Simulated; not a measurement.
**SrTl: enthalpy under pressure, worked through**

The calculation used DFT r2SCAN, scalar-relativistic, plane waves, PAW. Run with 500 eV cutoff, 10×10×10 k-mesh, Gaussian smearing of 0.10 eV, no spin polarisation.

The relaxed crystal:

```
CELL_PARAMETERS angstrom
4.06737 0.00000 0.00000
0.00000 4.06737 0.00000
0.00000 0.00000 4.06737
ATOMIC_POSITIONS crystal
Sr 0.00000 0.00000 0.00000
Tl 0.50000 0.50000 0.50000
```

Cell and atoms were relaxed at each target pressure within the start's symmetry (Pm-3m), at zero temperature; other phases can be more stable under pressure. H = E + PV with P the target; E is the free energy at the smearing used, whose derivative the pressure is, per atom and counted from zero pressure. The mesh named is that at zero pressure; some other pressures ran on another.

Spin–orbit coupling is left out, which can shift energies with elements as heavy as these.

```csv
P (GPa),V (Å³/atom),E − E0 (meV),H − H0 (meV)
0,33.644,0.0,0.0
2,31.741,11.4,407.6
5,29.700,54.9,981.7
10,27.288,163.1,1866.3
20,24.404,425.1,3471.4
40,21.189,1006.8,6296.9
```

Thermodynamics gives dH/dP = V along a relaxed path. Integrate V over P by the trapezoid rule and compare with the computed enthalpies.

With 1 eV/Å³ = 160.22 GPa, each step adds the mean volume times ΔP / 160.22:
```csv
P (GPa),∫V dP (meV),H − H0 (meV),difference (meV)
2,408.1,407.6,0.5
5,983.3,981.7,1.6
10,1872.6,1866.3,6.3
20,3485.7,3471.4,14.3
40,6331.4,6296.9,34.5
```

V(P) curves upward, so the trapezoid rule runs high; integrating a smooth curve through the same points (P as a polynomial of degree 4 in ln V) puts that excess at about 33.0 meV at 40 GPa, against the 34.5 meV found.

At 40 GPa, how much of the enthalpy change is stored energy and how much is the PV term?

E rises by 1007 meV/atom and PV is 40 × 21.189 / 160.22 = 5290 meV/atom, so PV makes 84 % of ΔH. So between rival structures at high pressure a small difference in volume can outweigh the difference in energy: 1 % of this volume is worth 52.9 meV/atom at this pressure.

What bulk modulus do the lowest pressures give?

From the pressures that the runs reached, -1.94 GPa (36.371 Å³) and 2.01 GPa (31.741 Å³), B = −ΔP/Δln V = 3.95 / 0.1362 = 29 GPa, a mean over that range.

Time and hardware: 7 of the runs behind this (inputs of 2 atoms) took 29 to 48 s of wall time each (median 37 s), on one thread of AMD EPYC 7R43 (Zen 3) or Arm Neoverse V1. Among them: r2SCAN cell relaxation, 37 s. Launch command: `dft run input.yaml --threads 1 --pin off --max-ram 2560MiB --backend cpu --events-out ev --progress --plain --runs-dir out`. The hosts were shared, so the times are rough. The program was a development build.
